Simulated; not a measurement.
Runs of the program on SiC (Moissanite 3C). The structure is cubic, space group F-43m (No. 216). The conventional cell has a = 4.358 Å, b = 4.358 Å, c = 4.358 Å, α = 90.00°, β = 90.00°, γ = 90.00°. Si (site symmetry -43m) has 4 C at 1.89 Å as nearest neighbours. C (site symmetry -43m) is surrounded by 4 Si at 1.89 Å.

```tsv
level	gap on the mesh (eV)	pressure (GPa)	relaxed volume (Å³/atom)
LDA	1.30	0.0	10.14
RPBE	1.40	0.0	10.66
PBEsol	(a)	0.0	(c)
revPBE	1.39	0.0	10.62
BLYP	(b)	0.0	10.74
```

Alike in all rows: task relaxation of cell and atoms; potentials or basis all-electron LAPW, scalar-relativistic; no spin polarisation; cell relaxed; k mesh 10 × 10 × 10; smearing fermi-dirac 0.05 eV; basis error allowed 0.001 eV/atom.

Q: Estimate the missing entries.

A: (a) 1.24; (b) 1.73; (c) 10.34.

A k mesh can miss the band edges.

Runs at the PBE level aren't shown here.

Time and hardware: 5 timed runs behind this (inputs of 2 atoms) needed 15 to 22 s of wall time each (median 20 s), on one thread of Arm Neoverse V1. The hosts were shared, and the program was a development build.
